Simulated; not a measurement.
# YCo2Ge2 (I4/mmm): further runs on one cell, part 2 of 2

Aim: for YCo2Ge2 (I4/mmm) in the cell below, make these runs: field gradients and densities at the nuclei; the cell as listed in the source, atoms relaxed.

DFT PBE, scalar-relativistic, plane waves, PAW. The steps go on from the part before.

### 3 The cell as listed in the source

Contents of input.yaml:

```yaml
crystal:
  lattice:
    - [-1.9653851079, 1.9653851079, 5.0255028353]
    - [1.9653851079, -1.9653851079, 5.0255028353]
    - [1.9653851079, 1.9653851079, -5.0255028353]
  atoms:
    - { symbol: "Y", position: [0.0, 0.0, 0.0] }
    - { symbol: Co, position: [0.75, 0.25, 0.5] }
    - { symbol: Co, position: [0.25, 0.75, 0.5] }
    - { symbol: Ge, position: [0.6278953644, 0.6278953644, 0.0] }
    - { symbol: Ge, position: [0.3721046356, 0.3721046356, 0.0] }
basis:
  ecutwfc: 420
  ecutrho_ratio: 4
kpoints:
  mp_grid: { grid: [14, 14, 14] }
hamiltonian:
  xc: pbe
scf:
  occupations: { method: gaussian, width: 0.05 }
output:
  forces: true
  stress: true
  eigenvalues: true
  populations: true
  efg:
    contact_densities: true
    quadrupole_moments_barn: { Co: 0.42, Ge: -0.196 }
relax:
  f_tol: 0.01
  max_steps: 40
```

Launch:

```sh
> dft run input.yaml --threads 2 --pin off --max-ram 5120MiB --backend cpu --events-out ev --progress --plain --runs-dir out
```

What it wrote:

```text
Warning: output.stress: scf.convergence.dr2_threshold = 1e-7 eV (the SCF's general default) is looser than the 5e-10 eV advised for a printed stress (1e-10 eV for each atom of the cell: 5). What an SCF threshold leaves in a stress goes as its square root, and in the free energy as the threshold itself, and one threshold admits the most on a small cell: of the crystals measured, under no hybrid functional and no lock of the moments, on runs that ended without the residual-converged pass, on stresses that held no estimate of that error, the worst erred by over 100 MPa in a component at 1e-7 eV an atom and by under 5 at 1e-10. Every solve of this run answers to scf.convergence.dr2_threshold, and the tensor of one is reported: a single SCF on the reported geometry and on this run's grids (its basis.xc_grid and basis.ecutrho_ratio typed), with scf.convergence.dr2_threshold at 5e-10 eV or tighter, prints it and tightens no other solve. Else set scf.convergence.dr2_threshold to 5e-10 eV or tighter. The threshold is an SCF's pass mark: one that does not reach it within its budget of iterations ends unconverged, or closes short of it on a stop that the run arms, and scf.convergence.dr2_threshold's page says what that costs each kind of run
Warning: RAYON_NUM_THREADS=2 ignored (pool sized by the plan → 2); use --threads N
basis.fft_grid_basis auto: the FFT boxes are laid along the combinations [[1, 0, 1], [0, 1, 1], [0, 0, 1]] of the cell's own vectors, 3.931, 3.931 and 5.743 Å long. The dense box has 27×27×40 points. Along the cell's own vectors, as sized, it would have 40×40×40, 2.19 times as many. Of the 16 symmetry operations that the crystal satisfies within crystal.symmetry.tolerance (time reversal apart; of a slab, those that keep its plane) the dense box along the cell's own vectors carries 16, and the one as laid loses 12 of those. basis.fft_grid_basis: typed keeps the cell's own vectors: state it where this run's energies or levels are differenced outside the engine with another run's, or held beside a run that keeps those vectors.
Y: output.efg is read without spin–orbit coupling, which moves field gradients at and beside such atoms by some per cent and up to a factor of two; PAW files take it under magnetization.noncollinear and magnetization.spin_orbit
Engine: dft, x86_64-unknown-linux-gnu
Pseudopotentials: kind: paw
Pseudopotential: Y, paw, valence charge 11, recommended cutoff 420 eV (normal), Y.paw
Pseudopotential: Co, paw, valence charge 17, recommended cutoff 420 eV (normal), Co.paw
Pseudopotential: Ge, paw, valence charge 14, recommended cutoff 420 eV (normal), Ge.paw
Functional definition: PBE
  parameter kappa = 0.804
  parameter beta = 0.06672455060314922
  exchange = pbe_x(kappa = kappa, mu = beta*pi^2/3)
  correlation = pbe_c(beta = beta)
Crystal: 5 atoms, lattice volume = 77.649 Å³
Basis set: ecut = 420 eV, 1533 PW (Γ), FFT grids on a1+a3, a2+a3, a3, exchange–correlation on 54×54×80 points (8 copies of the dense FFT grid, shifted against one another)
Bands: 44, of which v1, the nominal top of the filled ones, is band 37 counted from 1 (36 counted from 0)
Symmetry: 16 space group operations
Space group: I4/mmm (ITA 139), of the structure as read, at distance tolerance 4.3e-5 Å
k-points: 244 of 2744
Non-local potential: Y, projectors of the file, l = 0: 3, l = 1: 2, l = 2: 2, l = 3: 1
Non-local potential: Co, projectors of the file, l = 0: 3, l = 1: 2, l = 2: 3, l = 3: 1
Non-local potential: Ge, projectors of the file, l = 0: 2, l = 1: 2, l = 2: 3, l = 3: 1
PAW form: soft (Blöchl's): semilocal exchange-correlation on the pseudo side does not see the compensation charge
PAW one-centre angular grid: Y, 590 points (default); XC on 64 Gauss nodes
PAW one-centre angular grid: Co, 590 points (default); XC on 64 Gauss nodes
PAW one-centre angular grid: Ge, 590 points (default); XC on 64 Gauss nodes
Initial density: superposition of atomic densities (neutral atoms: chi_scale 0, normalization atom), corrected by the library's trained network
Initial wavefunctions: pseudopotential atomic-orbital guess
Functional: x = pbe(κ = 0.804, μ = 0.2195149727645171), c = pbe(β = 0.06672455060314922)
SCF iter   1: F=—  HF=-22693.982371 eV  |F-HF|=—  |Δ(HF+E_count)|=         —  Δρ=3.69e-3  dr2=7.54e-3  ethr=1.77e-3  ⟨swp⟩=6.1  Hψ=37055  notcnv=0  defer=45
preconditioner: auto → Kerker (q_TF=auto, 2.700 Å⁻¹)  [metal: Δε(μ)=0.006 eV  Ē_g=15.762 eV  σ=0.050 eV  W_gap=0.07  n_scr=32 (ndim 8)  ℏωp=31.3 eV  f_vac=0.000  D(μ)=3.45/eV (n_scr^D=32)]
SCF iter   2: F=—  HF=-22693.982107 eV  |F-HF|=—  |Δ(HF+E_count)|=   2.63e-4  Δρ=1.45e-3  dr2=2.87e-3  ethr=1.03e-5  ⟨swp⟩=2.0  Hψ=14499  notcnv=0  defer=137
SCF iter   3: F=—  HF=-22693.981771 eV  |F-HF|=—  |Δ(HF+E_count)|=   3.37e-4  Δρ=5.06e-4  dr2=6.49e-4  ethr=3.93e-6  ⟨swp⟩=1.1  Hψ=10367  notcnv=0  defer=137
SCF iter   4: F=—  HF=-22693.981640 eV  |F-HF|=—  |Δ(HF+E_count)|=   1.30e-4  Δρ=1.62e-4  dr2=2.59e-5  ethr=8.89e-7  ⟨swp⟩=2.0  Hψ=13371  notcnv=0  defer=137
SCF iter   5: F=—  HF=-22693.981638 eV  |F-HF|=—  |Δ(HF+E_count)|=   2.44e-6  Δρ=6.97e-5  dr2=2.46e-6  ethr=3.54e-8  ⟨swp⟩=2.0  Hψ=16850  notcnv=0  defer=137
SCF iter   6: F=-22693.981636 eV  HF=-22693.981636 eV  |F-HF|=7.85e-8  |Δ(HF+E_count)|=   1.31e-6  Δρ=2.47e-5  dr2=3.52e-7  ethr=3.36e-9  ⟨swp⟩=8.1  Hψ=41371  notcnv=0
SCF 1 converged in 6 iterations: F = -22693.981636 eV  dr2 = 3.52e-7
relax step   1: F+E_penalty+E_count = -22693.98163637 eV  Δ(F+E_penalty+E_count) = +0.000e0 eV  max|allowed force component| = 1.149e-1 eV/Å  Δτ_max = 0.0000 Å  (6 SCF iters, dr2 threshold 2.50e-6 eV, accepted)
Initial density: handed on by an earlier stage of this run
Initial wavefunctions: those handed on with the density
iter 1 solved again at ethr=2.78e-7 eV; its pass at ethr=3.10e-3 eV (dr2=2.03e-4 eV) is discarded
SCF iter   1: F=—  HF=-22693.982310 eV  |F-HF|=—  |Δ(HF+E_count)|=         —  Δρ=5.41e-4  dr2=2.10e-4  ethr=2.78e-7  ⟨swp⟩=2.0  Hψ=28543  notcnv=0  defer=398
preconditioner: auto → Kerker (q_TF=auto, 2.700 Å⁻¹)  [metal: Δε(μ)=0.005 eV  Ē_g=15.771 eV  σ=0.050 eV  W_gap=0.05  n_scr=32 (ndim 8)  ℏωp=31.3 eV  f_vac=0.000  D(μ)=3.41/eV (n_scr^D=32)]
SCF iter   2: F=—  HF=-22693.982304 eV  |F-HF|=—  |Δ(HF+E_count)|=   6.26e-6  Δρ=2.63e-4  dr2=6.59e-5  ethr=2.78e-7  ⟨swp⟩=1.0  Hψ=10319  notcnv=0  defer=398
SCF iter   3: F=—  HF=-22693.982298 eV  |F-HF|=—  |Δ(HF+E_count)|=   5.46e-6  Δρ=6.02e-5  dr2=5.89e-6  ethr=9.03e-8  ⟨swp⟩=1.0  Hψ=10323  notcnv=0  defer=398
iter 4 did not close the SCF: its close was put off for the readings that it lacked (scf_convergence_deferred on its scf_iter line)
SCF iter   4: F=-22693.982298 eV  HF=-22693.982298 eV  |F-HF|=1.52e-7  |Δ(HF+E_count)|=   4.55e-7  Δρ=2.35e-5  dr2=3.05e-7  ethr=8.07e-9  ⟨swp⟩=1.8  Hψ=11012  notcnv=0  defer=398
iter 5 did not close the SCF: its close was put off for the readings that it lacked (scf_convergence_deferred on its scf_iter line)
SCF iter   5: F=-22693.982298 eV  HF=-22693.982298 eV  |F-HF|=4.36e-8  |Δ(HF+E_count)|=   4.55e-8  Δρ=8.95e-6  dr2=5.75e-8  ethr=4.18e-10  ⟨swp⟩=2.1  Hψ=13812  notcnv=0  defer=398
SCF iter   6: F=-22693.982298 eV  HF=-22693.982298 eV  |F-HF|=5.62e-9  |Δ(HF+E_count)|=   3.48e-9  Δρ=2.66e-6  dr2=5.82e-9  ethr=7.87e-11  ⟨swp⟩=5.7  Hψ=38214  notcnv=0
SCF 2 converged in 6 iterations: F = -22693.982298 eV  dr2 = 5.82e-9
relax step   2: F+E_penalty+E_count = -22693.98229782 eV  Δ(F+E_penalty+E_count) = -6.614e-4 eV  max|allowed force component| = 3.762e-2 eV/Å  Δτ_max = 0.0043 Å  (6 SCF iters, dr2 threshold 8.25e-7 eV, accepted)
SCF iter   1: F=—  HF=-22693.982377 eV  |F-HF|=—  |Δ(HF+E_count)|=         —  Δρ=2.61e-4  dr2=4.97e-5  ethr=6.73e-7  ⟨swp⟩=2.0  Hψ=18841  notcnv=0  defer=187
preconditioner: auto → Kerker (q_TF=auto, 2.700 Å⁻¹)  [metal: Δε(μ)=0.005 eV  Ē_g=15.770 eV  σ=0.050 eV  W_gap=0.05  n_scr=32 (ndim 8)  ℏωp=31.3 eV  f_vac=0.000  D(μ)=3.43/eV (n_scr^D=32)]
SCF iter   2: F=—  HF=-22693.982378 eV  |F-HF|=—  |Δ(HF+E_count)|=   1.35e-6  Δρ=1.27e-4  dr2=1.57e-5  ethr=6.81e-8  ⟨swp⟩=1.0  Hψ=12688  notcnv=0  defer=187
SCF iter   3: F=—  HF=-22693.982377 eV  |F-HF|=—  |Δ(HF+E_count)|=   1.33e-6  Δρ=2.85e-5  dr2=1.31e-6  ethr=2.16e-8  ⟨swp⟩=1.0  Hψ=10324  notcnv=0  defer=187
iter 4 did not close the SCF: its close was put off for the readings that it lacked (scf_convergence_deferred on its scf_iter line)
SCF iter   4: F=-22693.982376 eV  HF=-22693.982377 eV  |F-HF|=4.25e-8  |Δ(HF+E_count)|=   1.09e-7  Δρ=1.07e-5  dr2=6.67e-8  ethr=1.79e-9  ⟨swp⟩=2.4  Hψ=15222  notcnv=0  defer=187
iter 5 did not close the SCF: its close was put off for the readings that it lacked (scf_convergence_deferred on its scf_iter line)
SCF iter   5: F=-22693.982376 eV  HF=-22693.982377 eV  |F-HF|=3.08e-8  |Δ(HF+E_count)|=   4.93e-9  Δρ=4.16e-6  dr2=1.03e-8  ethr=9.14e-11  ⟨swp⟩=2.0  Hψ=16224  notcnv=0  defer=187
SCF iter   6: F=-22693.982377 eV  HF=-22693.982377 eV  |F-HF|=1.45e-9  |Δ(HF+E_count)|=   1.23e-8  Δρ=2.04e-6  dr2=2.96e-9  ethr=1.41e-11  ⟨swp⟩=5.1  Hψ=35304  notcnv=0
SCF 3 converged in 6 iterations: F = -22693.982377 eV  dr2 = 2.96e-9
relax step   3: F+E_penalty+E_count = -22693.98237651 eV  Δ(F+E_penalty+E_count) = -7.870e-5 eV  max|allowed force component| = 8.759e-5 eV/Å  Δτ_max = 0.0021 Å  (6 SCF iters, accepted)
SCF converged after 6 iterations
Free energy (F): -22693.982377 eV
Harris-Foulkes:  -22693.982377 eV  (|F-HF|=1.45e-9)
Internal energy: -22693.978096 eV  (E = F + TS)
E sigma→0 (E₀):  -22693.980236 eV
Entropy (-TS):   -0.004280 eV (-0.856 meV/atom)
Fermi energy:    14.800742 eV
--- Per-component energies (eV) ---
  E_band       = -794.177954
  E_kinetic    = 1445.144234
  E_local      = -12312.330456  (includes V_loc(G=0)·N_el)
  E_nonlocal   = 1802.133675
  E_hartree    = 5341.049164
  E_xc         = -646.813595
  E_vxc        = -744.701096  (∫ρ·V_xc dr)
  E_paw        = -9900.957107  (= ΣΔE_a)
  E_vpaw       = -1666.527135  (= ΣTr[D̂ρ^β])
  E_aug_tail   = 0.000630  (compensation charges beyond the density's cutoff)
  E_ewald      = -8422.204642
  E_smearing   = -0.004280  (= −TS)
  E_closure    = 0.000000  (closes the sum)
  Σ components = -22693.982377   (vs F -22693.982377, Δ=0.00e0)
--- Forces (eV/Å), atoms counted from 1 ---
  atom   1  Y      0.00000000     0.00000000    -0.00000000
  atom   2  Co    -0.00000000    -0.00000000     0.00000000
  atom   3  Co     0.00000000    -0.00000000     0.00000000
  atom   4  Ge     0.00000000     0.00000000     0.00008759
  atom   5  Ge     0.00000000     0.00000000    -0.00008759
  max |Σ_I F_I| component: 5.64e-18 eV/Å
--- Stress (GPa, compression-positive) ---
        2.822900       0.000000       0.000000
        0.000000       2.822900       0.000000
       -0.000000       0.000000       3.285394
  P = ⅓ Tr σ = 2.9771 GPa (29.771 kbar)
--- PAW observables at the nuclei: V_zz in 10²¹ V/m², potentials from the cell's mean, atoms counted from 1 ---
  atom   1  Y  V_zz =    -2.826784   η = 0.0000   by run symmetry: allowed
            electrostatic potential = -5720.089622 V   contact ρ = 443888.301451 e/Å³
  atom   2  Co V_zz =    -2.336884   η = 0.0000   by run symmetry: allowed   C_q = -23.7324 MHz
            electrostatic potential = -3390.238295 V   contact ρ = 114687.891113 e/Å³
  atom   3  Co V_zz =    -2.336884   η = 0.0000   by run symmetry: allowed   C_q = -23.7324 MHz
            electrostatic potential = -3390.238295 V   contact ρ = 114687.891113 e/Å³
  atom   4  Ge V_zz =    +6.201394   η = 0.0000   by run symmetry: allowed   C_q = -29.3900 MHz
            electrostatic potential = -4328.483231 V   contact ρ = 210246.765431 e/Å³
  atom   5  Ge V_zz =    +6.201394   η = 0.0000   by run symmetry: allowed   C_q = -29.3900 MHz
            electrostatic potential = -4328.483231 V   contact ρ = 210246.765431 e/Å³
--- Band table (eV; the first three rows and the last of 244) ---
  k-point 0: bands = ["-79.9452", "-79.9364", "-43.3226", "-43.3226", "-43.2725", "-43.2725", "-43.1685", "-43.1580", "-27.6495", "-9.5184", "-9.4684", "-9.4684", "-9.4007", "-9.4007", "-9.3969", "-9.3930", "-9.3815", "-9.3642", "-9.3574", "-7.6531", "-7.6531", "-7.6512", "3.1396", "7.1036", "9.0156", "11.6889", "11.6889", "12.1148", "12.1589", "12.9014", "12.9014", "13.6260", "13.7162", "14.0150", "14.0150", "14.1057", "14.3052", "14.6687", "17.1382", "17.1382", "17.7731", "19.1135", "19.3006", "19.6641"]
  k-point 1: bands = ["-79.9450", "-79.9366", "-43.3229", "-43.3199", "-43.2753", "-43.2723", "-43.1682", "-43.1582", "-27.6488", "-9.5183", "-9.4689", "-9.4679", "-9.4011", "-9.4006", "-9.3966", "-9.3923", "-9.3828", "-9.3646", "-9.3564", "-7.6620", "-7.6591", "-7.6499", "3.2344", "7.0845", "9.1071", "11.5076", "11.6890", "12.1345", "12.2142", "12.6080", "12.9767", "13.6153", "13.7248", "13.9495", "13.9866", "14.0539", "14.2974", "14.7838", "16.3122", "17.3245", "18.2260", "19.1402", "19.2628", "19.8472"]
  k-point 2: bands = ["-79.9443", "-79.9372", "-43.3237", "-43.3123", "-43.2831", "-43.2716", "-43.1675", "-43.1589", "-27.6466", "-9.5182", "-9.4702", "-9.4670", "-9.4022", "-9.4002", "-9.3956", "-9.3905", "-9.3859", "-9.3665", "-9.3536", "-7.6855", "-7.6759", "-7.6458", "3.5025", "7.0416", "9.3415", "11.1051", "11.6959", "11.9502", "12.2058", "12.3168", "13.1167", "13.5953", "13.7094", "13.8262", "13.9135", "13.9218", "14.2907", "14.9387", "15.4955", "17.8023", "18.4980", "18.6356", "19.1212", "19.9943"]
  k-point 243: bands = ["-79.9451", "-79.9364", "-43.3226", "-43.3226", "-43.2725", "-43.2725", "-43.1685", "-43.1580", "-27.6492", "-9.5219", "-9.4747", "-9.4747", "-9.4027", "-9.3938", "-9.3938", "-9.3873", "-9.3734", "-9.3722", "-9.3499", "-7.6719", "-7.6537", "-7.6537", "4.3964", "4.6563", "10.3275", "11.6650", "11.6650", "12.1825", "12.3520", "12.6286", "12.6286", "12.7070", "14.1091", "14.4124", "14.4124", "14.6686", "14.8311", "15.6308", "17.6071", "17.6071", "17.6720", "17.8520", "18.6391", "19.4492"]
--- Relaxed structure (3 steps of the walk, 3 accepted, 0 SCFs on fresh bases) ---
  F+E_penalty+E_count = -22693.98237651 eV   max|allowed force component| = 8.759e-5 eV/Å
  atoms:
    - { symbol: Y, position: [-2.6794823419165726e-37, 1.4009864816306652e-35, 1.3741916582114995e-35] }
    - { symbol: Co, position: [0.75, 0.24999999999999997, 0.49999999999999994] }
    - { symbol: Co, position: [0.24999999999999997, 0.75, 0.49999999999999994] }
    - { symbol: Ge, position: [0.6272558254410835, 0.6272558254410835, 4.555119981258174e-36] }
    - { symbol: Ge, position: [0.37274417455891656, 0.37274417455891656, -2.75986681217407e-35] }
--- Löwdin populations: 5 sites ---
  site symbol       q [e]
     0      Y     10.6417
     1     Co     16.5507
     2     Co     16.5507
     3     Ge     14.4174
     4     Ge     14.4174
  spilling = 0.005782 (of n_electrons = 73.000000)
```

It took 2.2 min on 2 threads of Intel Xeon at 2.50GHz (Skylake/Cascade Lake), shared host; peak memory 0.93 GiB.

Relaxation path:

| step | energy from step 1 (meV/atom) | largest force component (eV/Å) |
| --- | --- | --- |
| 1 | 0.0 | 0.115 |
| 2 | -0.1 | 0.038 |
| 3 | -0.1 | 0.000 |

Step 1 is the start.

This gives: volume 15.530 Å³/atom, pressure 2.98 GPa, no gap.

| site | Vzz (10²¹ V/m²) | η | isotope | CQ (MHz) |
| --- | --- | --- | --- | --- |
| Y1 | -2.827 | 0.00 | - | - |
| Co2 | -2.337 | 0.00 | 59Co | -23.73 |
| Co3 | -2.337 | 0.00 | 59Co | -23.73 |
| Ge4 | 6.201 | 0.00 | 73Ge | -29.39 |
| Ge5 | 6.201 | 0.00 | 73Ge | -29.39 |

### 4 Summary of results

What follows sums up all 2 parts.

| quantity | value |
| --- | --- |
| largest field gradient | 6.40 × 10²¹ V/m² at Ge4 |
| largest field gradient (listed cell) | 6.20 × 10²¹ V/m² at Ge4 |
| pressure at the listed cell | 3.0 GPa |

At the listed cell this level shows 3.0 GPa: it wants a larger volume, 15.87 against 15.53 Å³/atom. Spin polarisation wasn't allowed in this run.
